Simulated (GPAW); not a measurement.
The system is Zn.

```
Zn
1.0
     2.67000    0.00000    0.00000
    -1.33500    2.31229    0.00000
     0.00000    0.00000    4.96600
Zn
2
Direct
  0.66667 0.33333 0.75000
  0.33333 0.66667 0.25000
```

| Item | Value |
| --- | --- |
| Program | GPAW 26.7.0 |
| Task | relaxation of cell and atoms |
| Functional | revPBE |
| Dispersion | D3(BJ) |
| Potentials or basis | the program's PAW data sets (release 1.2.1) made for this functional |
| Cutoff | 600 eV |
| Basis | pw |
| k mesh | 8 × 8 × 4 |
| Occupations | fermi-dirac, width 0.05 eV |
| Spin | no spin polarisation |

At the start: pressure -6.8 GPa; volume 15.33 Å³/atom.

Q: Where does the relaxation end?

A: Over 12 steps the energy falls by 72.5 meV/atom and the volume is 13.71 Å³/atom (-10.6 %); space group P6_3/mmc (No. 194, to 0.05 Å).

Step by step:
| step | energy change (eV) | largest force (eV/Å) | pressure (GPa) | volume (Å³) |
| --- | --- | --- | --- | --- |
| 1 | 0.0000 | 0.0000 | -6.79 | 30.66 |
| 2 | -0.0184 | 0.0000 | -6.05 | 30.24 |
| 3 | -0.0822 | 0.0001 | 4.28 | 26.52 |
| 4 | -0.0938 | 0.0001 | 1.47 | 27.21 |
| 5 | -0.1071 | 0.0000 | 0.24 | 27.42 |
| 6 | -0.0740 | 0.0000 | -1.85 | 28.05 |
| 7 | -0.1365 | 0.0000 | -0.86 | 27.64 |
| 8 | -0.0089 | 0.0001 | 5.37 | 26.92 |
| 9 | -0.1410 | 0.0000 | -0.56 | 27.54 |
| 10 | -0.1354 | 0.0000 | -0.18 | 27.46 |
| 11 | -0.1450 | 0.0000 | -0.31 | 27.46 |
| 12 | -0.1451 | 0.0000 | -0.17 | 27.42 |

Final structure:
```xyz
2
Lattice="2.6702 0.0000 0.0000 -1.3351 2.3125 0.0000 0.0000 0.0000 4.4410" Properties=species:S:1:pos:R:3 pbc="T T T"
Zn    1.3351    0.7708    3.3307
Zn    0.0000    1.5417    1.1102
```

Caveat: the real-space grid changes only in steps as the cell moves; the volume moved by -11 % from the deposited cell, more than functionals usually miss; pairwise dispersion overbinds metals, which lowers pressure and volume.

Timing: the revPBE+D3(BJ) cell relaxation behind this (2 atoms in its input) took 2.1 min of wall time on one thread of Arm Neoverse V1. The host was shared with other jobs, which can slow a run.
